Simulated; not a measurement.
## GaAs: the change of phonon heat capacity and phonon entropy with temperature

Plane-wave density functional theory, PAW datasets, Gaussian smearing 0.05 eV: harmonic lattice thermodynamics at fixed volume from displacements in the supercell given; kB is Boltzmann's constant. The results are calculated, by an electronic-structure code.

Structure of every row (space group F-43m, No. 216):
```
CELL_PARAMETERS angstrom
0.00000 2.82950 2.82950
2.82950 0.00000 2.82950
2.82950 2.82950 0.00000
ATOMIC_POSITIONS crystal
Ga 0.00000 0.00000 0.00000
As 0.75000 0.75000 0.75000
```

Settings of every row: paw set soft_2; functional PBEsol; spin treatment none; moment partition spheres; spin axis none; wave cutoff 420 eV; SCF start atoms; lower state search light; symmetry use detected; k mesh of unit cell 8x8x8; supercell 2x2x2.

Atom first moment, atom hubbard u: 0 on all atoms.

```
row  temperature (K)  phonon heat capacity (kB per atom)  phonon entropy (kB per atom)  phonon free energy (meV per atom)
  1              200                               2.569                         2.956                                8.9
  2              300                               2.793                         4.048                             -21.53
  3              400                                2.88                         4.865                             -60.09
  4              500                               2.922                         5.513                             -104.9
  5              600                                   ?                             ?                                  ?
  6              700                                2.96                         6.503                            -208.91
  7              800                               2.969                         6.899                            -266.69
  8              900                               2.976                         7.249                            -327.69
  9             1000                                2.98                         7.563                            -391.53
```

Question: what phonon heat capacity and phonon entropy should row 5 give?

Worked fit of phonon heat capacity. At high temperature a harmonic heat capacity falls short of its limit by a term in 1/T², so take t = (100 K / T)². The shown rows have t = 0.25, 0.11111, 0.0625, 0.04, 0.02041, 0.01562, 0.01235, 0.01. Least squares give phonon heat capacity = 2.9998 − 1.9762 × t + 1.013 × t² kB per atom; a straight line predicts inner rows, each left out in turn, worse (root mean square 0.006 against 0.00048 kB per atom). All shown rows lie on it to the printed digit. The constant, 2.9998 kB per atom, is to be held against the harmonic limit of 3 k_B an atom. The withheld row has t = 0.02778, so the fit gives 2.9998 − 1.9762 × (0.02778) + 1.013 × (0.02778)² = 2.946 kB per atom.

The calculation gave 2.946 kB per atom. The fit meets it to the printed digit.

Worked fit of phonon entropy. Entropy rises as the heat capacity times the change of ln T, so take t = ln(T / 300 K). The shown rows have t = -0.4055, 0, 0.2877, 0.5108, 0.8473, 0.9808, 1.0986, 1.204. Least squares give phonon entropy = 4.0589 + 2.7802 × t + 0.11309 × t² kB per atom; a straight line predicts inner rows, each left out in turn, worse (root mean square 0.027 against 0.0083 kB per atom). The rows lie off it by 0.006, -0.011, -0.003, 0.004, 0.007, 0.004, -0.001, -0.007 (root mean square 0.0061 kB per atom), a smooth pattern that one more power would take up: the form is only approximate. The slope at t = 0, 2.78 kB per atom, estimates the heat capacity at 300 K. The withheld row has t = 0.6931, so the fit gives 4.0589 + 2.7802 × (0.6931) + 0.11309 × (0.6931)² = 6.040 kB per atom.

The calculation gave 6.048 kB per atom. The fit lies 0.008 kB per atom (0.17 % of the column's range) below it; its largest miss of a shown row is 0.011 kB per atom.

The other values of row 5: phonon free energy -154.78 meV per atom.

Run time: the PBEsol phonon run behind this took 2.8 min on 4 threads of Intel Xeon at 2.5 GHz (Skylake/Cascade Lake), with a peak memory of 1.8 GiB. Command: `dft run input.yaml --threads 4 --pin off --max-ram 7168MiB --backend cpu --events-out ev --progress --plain --runs-dir out`. The host was shared with other jobs. The program was a development build.
